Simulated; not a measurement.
**Sn4Pt (Ccce): equation of state with a fit from a Python script**

Where is the equilibrium volume of Sn4Pt (Ccce), and how stiff is it? A script is to give an equation of state with a fit; the system is Sn4Pt (Ccce).

Program: an electronic-structure code, driven from Python. Level of theory: DFT PBEsol, plane waves, PAW. These are calculated values, not measurements.

**1. The structure**

It takes space group Ccce (No. 68, orthorhombic). Conventional cell: a = 6.426 Å, b = 11.381 Å, c = 6.397 Å, α = 90.00°, β = 90.00°, γ = 90.00°. Around Sn (site symmetry 1) lie 2 Pt at 2.76 to 2.77 Å and 3 Sn at 3.01 to 3.17 Å. Pt (site symmetry 222) is surrounded by 8 Sn at 2.76 to 2.77 Å.

The script holds or builds the structure itself.

**2. The script**

Contents of eos.py:

```python
# -*- coding: utf-8 -*-
"""Energy against volume for Sn4Pt, with a fit."""

import logging
import sys
import warnings

import dft as az
import numpy as np

logging.basicConfig(stream=sys.stdout, format="%(levelname)s:%(name)s:%(message)s")
log = logging.getLogger("dft_job")
log.setLevel(logging.INFO)

VECTORS = np.array([
    [3.213, -5.6905, 0.0],
    [3.213, 5.6905, 0.0],
    [0.0, 0.0, 6.397],
])
SITES = [
    ("Sn", (0.202, 0.452, 0.173)),
    ("Sn", (0.548, 0.798, 0.827)),
    ("Sn", (0.702, 0.952, 0.327)),
    ("Sn", (0.048, 0.298, 0.673)),
    ("Sn", (0.298, 0.048, 0.327)),
    ("Sn", (0.952, 0.702, 0.673)),
    ("Sn", (0.798, 0.548, 0.173)),
    ("Sn", (0.452, 0.202, 0.827)),
    ("Pt", (0.0, 0.0, 0.0)),
    ("Pt", (0.5, 0.5, 0.5)),
]


def build(cell):
    crystal = az.Crystal(lattice=az.Lattice.of(cell))
    for symbol, position in SITES:
        crystal = crystal.atom(symbol, position)
    return crystal

warnings.simplefilter("ignore", az.DeckWarning)

# uniform scaling of the cell
volumes, energies, pressures = [], [], []
for scale in np.linspace(0.92, 1.08, 7):
    cell = VECTORS * scale ** (1 / 3)
    job = build(cell).calculation()
    job = job.basis(630).occupations(az.OccupationsMethod.FERMI_DIRAC, width=0.3)
    job = job.functional("pbesol").kpoints(5, 5, 4)
    job = job.stress()
    report = job.run().report
    volumes.append(abs(np.linalg.det(cell)) / len(SITES))
    energies.append(report["free_energy_ev"] / len(SITES))
    pressures.append(np.trace(report["stress_gpa"]) / 3)
    log.info(f"V = {volumes[-1]:8.4f} A^3/atom  F = {energies[-1]:.5f} eV/atom  P = {pressures[-1]:8.3f} GPa")

# third-order Birch-Murnaghan: a cubic in V^(-2/3)
x = np.array(volumes) ** (-2 / 3)
poly = np.polynomial.Polynomial.fit(x, energies, 3).convert()
roots = poly.deriv().roots()
x0 = min((r.real for r in roots if abs(r.imag) < 1e-9 and poly.deriv(2)(r.real) > 0), key=lambda r: abs(r - x.mean()))
v0 = x0 ** -1.5
b0 = 4 / 9 * poly.deriv(2)(x0) * v0 ** (-7 / 3) * 160.21766
b1 = 4 + 2 / 3 * x0 * poly.deriv(3)(x0) / poly.deriv(2)(x0)
log.info(f"V0 = {v0:.4f} A^3/atom, B0 = {b0:.1f} GPa, dB/dP = {b1:.2f}")
```

**3. The input behind the calls**

The engine receives this input (first run):

```yaml
crystal:
  lattice:
    - [3.1249278986411846, -5.5345167155984, 0.0]
    - [3.1249278986411846, 5.5345167155984, 0.0]
    - [0.0, 0.0, 6.221650721322022]
  atoms:
    - { symbol: Sn, position: [0.202, 0.452, 0.173] }
    - { symbol: Sn, position: [0.548, 0.798, 0.827] }
    - { symbol: Sn, position: [0.702, 0.952, 0.327] }
    - { symbol: Sn, position: [0.048, 0.298, 0.673] }
    - { symbol: Sn, position: [0.298, 0.048, 0.327] }
    - { symbol: Sn, position: [0.952, 0.702, 0.673] }
    - { symbol: Sn, position: [0.798, 0.548, 0.173] }
    - { symbol: Sn, position: [0.452, 0.202, 0.827] }
    - { symbol: Pt, position: [0.0, 0.0, 0.0] }
    - { symbol: Pt, position: [0.5, 0.5, 0.5] }
basis:
  ecutwfc: 630.0
kpoints:
  mp_grid:
    grid: [5, 5, 4]
hamiltonian:
  xc: pbesol
scf:
  occupations:
    method: fermi_dirac
    width: 0.3
output:
  stress: true
```

**4. The run**

Launch:

```bash
$ python eos.py
```

What it wrote:

```text
INFO:dft_job:V =  21.5206 A^3/atom  F = -7236.87464 eV/atom  P =   11.218 GPa
INFO:dft_job:V =  22.1444 A^3/atom  F = -7236.91112 eV/atom  P =    7.620 GPa
INFO:dft_job:V =  22.7682 A^3/atom  F = -7236.93467 eV/atom  P =    4.554 GPa
INFO:dft_job:V =  23.3920 A^3/atom  F = -7236.94717 eV/atom  P =    1.939 GPa
INFO:dft_job:V =  24.0158 A^3/atom  F = -7236.95027 eV/atom  P =   -0.291 GPa
INFO:dft_job:V =  24.6396 A^3/atom  F = -7236.94533 eV/atom  P =   -2.195 GPa
INFO:dft_job:V =  25.2634 A^3/atom  F = -7236.93354 eV/atom  P =   -3.818 GPa
INFO:dft_job:V0 = 23.9285 A^3/atom, B0 = 80.7 GPa, dB/dP = 5.08
```

Wall time 4.9 min (1 thread of Arm Neoverse V2, shared host); peak memory 1.1 GiB.

**5. Inputs of later runs**

The engine's inputs for some of the other runs:

Run 3, against run 1:

```diff
@@ -3,3 +3,3 @@
-    - [3.1249278986411846, -5.5345167155984, 0.0]
-    - [3.1249278986411846, 5.5345167155984, 0.0]
-    - [0.0, 0.0, 6.221650721322022]
+    - [3.184182304148435, -5.639461376208113, 0.0]
+    - [3.184182304148435, 5.639461376208113, 0.0]
+    - [0.0, 0.0, 6.339624711994254]
```

Run 5, against run 1:

```diff
@@ -3,3 +3,3 @@
-    - [3.1249278986411846, -5.5345167155984, 0.0]
-    - [3.1249278986411846, 5.5345167155984, 0.0]
-    - [0.0, 0.0, 6.221650721322022]
+    - [3.2413098287399627, -5.740639147352866, 0.0]
+    - [3.2413098287399627, 5.740639147352866, 0.0]
+    - [0.0, 0.0, 6.453364137706051]
```

Run 7, against run 1:

```diff
@@ -3,3 +3,3 @@
-    - [3.1249278986411846, -5.5345167155984, 0.0]
-    - [3.1249278986411846, 5.5345167155984, 0.0]
-    - [0.0, 0.0, 6.221650721322022]
+    - [3.2964916300033362, -5.838370874738247, 0.0]
+    - [3.2964916300033362, 5.838370874738247, 0.0]
+    - [0.0, 0.0, 6.563229678534499]
```

Lines on the test bed's own set-up are left out of the output.

A comment line of the script is reworded here; the code is as run.

**6. The runs side by side**

One row for each of the 7 runs:

| run | volume (Å³/atom) | energy from run 5 (meV/atom) | pressure (GPa) | SCF cycles | CPU time (s) |
| --- | --- | --- | --- | --- | --- |
| 1 | 21.521 | 75.63 | 11.22 | 7 | 39 |
| 2 | 22.144 | 39.14 | 7.62 | 7 | 40 |
| 3 | 22.768 | 15.60 | 4.55 | 7 | 39 |
| 4 | 23.392 | 3.09 | 1.94 | 7 | 40 |
| 5 | 24.016 | 0.00 | -0.29 | 7 | 42 |
| 6 | 24.640 | 4.94 | -2.19 | 7 | 45 |
| 7 | 25.263 | 16.73 | -3.82 | 7 | 46 |

Energies are free energies F = E - TS of the smeared occupations. 

**7. Outcome**

```
                      quantity           value
                 runs compared               7
               range of energy  75.63 meV/atom
lowest point, volume (Å³/atom)          24.016
      equilibrium volume (fit)   23.93 Å³/atom
            bulk modulus (fit)          81 GPa
```

A third-order Birch-Murnaghan fit through the 7 points has its minimum at 23.93 Å³ an atom, 2.3 % above the typed cell, with a bulk modulus of 81 GPa and dB/dP = 5.1. From that minimum the energy rises by 75.7 meV an atom on the compressed side and 16.8 meV on the expanded side. What to keep in mind:
- Shape and fractional positions are held along the curve, so the bulk modulus is an upper value where they are free to relax.
- The mesh is modest for a metal, so energies can be off by several to tens of meV an atom and pressures by half a GPa or more; differences at equal mesh fare better.
- The smearing is wide enough that free energy and stress hold a thermal part of the electrons.
- Pressure is positive in compression.
- Spin-orbit coupling, which matters for elements this heavy, is left out.
